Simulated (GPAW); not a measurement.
Runs of GPAW 26.7.0 on SiO2. It takes space group P6_322 (No. 182, hexagonal). The conventional cell has a = 5.069 Å, b = 5.069 Å, c = 8.558 Å, α = 90.00°, β = 90.00°, γ = 120.00°. Si (site symmetry 3) is surrounded by 4 O at 1.60 to 1.61 Å. O (site symmetry 2) is surrounded by 2 Si at 1.61 Å. O (site symmetry 32) is surrounded by 2 Si at 1.60 Å. The cell comes from a database or a generator and needn't be the stable form of this composition.

```csv
task,level,potentials or basis,band path,band points,mesh quality,gap on the mesh (eV),V0 of scaled cells (Å³/atom),B0 (GPa)
band structure,r2SCAN,"GPAW PAW data sets (gpaw-data 1.2.1), pw","GMKGALHA,LM,KH",80,not flagged,6.25,-,-
equation of state,PBEsol,"PAW data sets generated in the run's folder for this functional, pw",-,-,coarse,-,16.37,(a)
single point,TB-mBJ,"GPAW PAW data sets for LDA (gpaw-data 1.2.1), pw",-,-,not flagged,9.20,-,-
equation of state,LDA,"the program's PAW data sets (release 1.2.1) made for this functional, pw",-,-,coarse,-,(b),161
```

Alike in all rows: no spin polarisation; cell as given; k mesh 4 × 4 × 2; cutoff (eV) 800; smearing fermi-dirac 0.05 eV.

Task: Fill in the values left out.

Result: (a) 153; (b) 16.05.

Caveats: some runs use coarse meshes; the PAW data sets were made with another functional, which shifts forces and pressure a little (some runs); the cell was scaled at fixed shape and fractional positions, which overstates the stiffness of a crystal with free parameters, most of all of layers and chains (some runs); a model potential gives levels but no total energy (some runs).

A k mesh can miss the band edges.

Wall time of the runs with 12 atoms in the input: TB-mBJ single point, 6.7 min; LDA equation of state, 11 min; PBEsol equation of state, 12 min; r2SCAN band structure, 14 min. They ran on one thread of AMD EPYC 9R45 (Zen 5) or Intel Xeon Platinum 8259CL (Skylake/Cascade Lake). Each time covers all that its run computed. The hosts were shared with other jobs, which can slow a run.
